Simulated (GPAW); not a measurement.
CdSe (Cadmoselite):

```
Cd Se
1.0
     4.30000    0.00000    0.00000
    -2.15000    3.72391    0.00000
     0.00000    0.00000    7.02000
Cd Se
2 2
Cartesian
  2.1500 1.2413 3.5100
  0.0000 2.4826 0.0000
  2.1500 1.2413 6.2127
  0.0000 2.4826 2.7027
```

- Program: GPAW 26.7.0
- Task: relaxation of cell and atoms
- Functional: AM05
- Potentials or basis: PAW data sets generated in the run's folder for this functional
- Cutoff: 600 eV
- Basis: pw
- k mesh: 5 × 5 × 3
- Occupations: fermi-dirac, width 0.05 eV
- Spin: no spin polarisation

At the start: pressure 0.5 GPa; volume 28.10 Å³/atom.

Q: How do energy, volume and symmetry change on relaxing?

A: Over 6 steps the energy falls by 4.9 meV/atom and the volume is 28.37 Å³/atom (+1.0 %); space group P6_3mc (No. 186, to 0.05 Å).

Step by step:
```csv
step,energy change (eV),largest force (eV/Å),pressure (GPa),volume (Å³)
1,0.0000,0.2626,0.51,112.41
2,-0.0049,0.2298,0.43,112.52
3,-0.0189,0.0155,0.05,113.21
4,-0.0191,0.0075,0.07,113.17
5,-0.0191,0.0083,0.06,113.19
6,-0.0194,0.0096,-0.08,113.50
```

Final structure:
```
Cd Se
1.0
     4.31940    0.00000    0.00000
    -2.15970    3.74071    0.00000
     0.00000    0.00000    7.02440
Cd Se
2 2
Direct
  0.66667 0.33333 0.50415
  0.33333 0.66667 0.00415
  0.66667 0.33333 0.88085
  0.33333 0.66667 0.38084
```

Caveat: the real-space grid changes only in steps as the cell moves.

Run time: the AM05 cell relaxation behind this (4 atoms in its input) needed 97 s of wall time on one thread of AMD EPYC 7R13 (Zen 3). The host was shared with other jobs, which can slow a run.
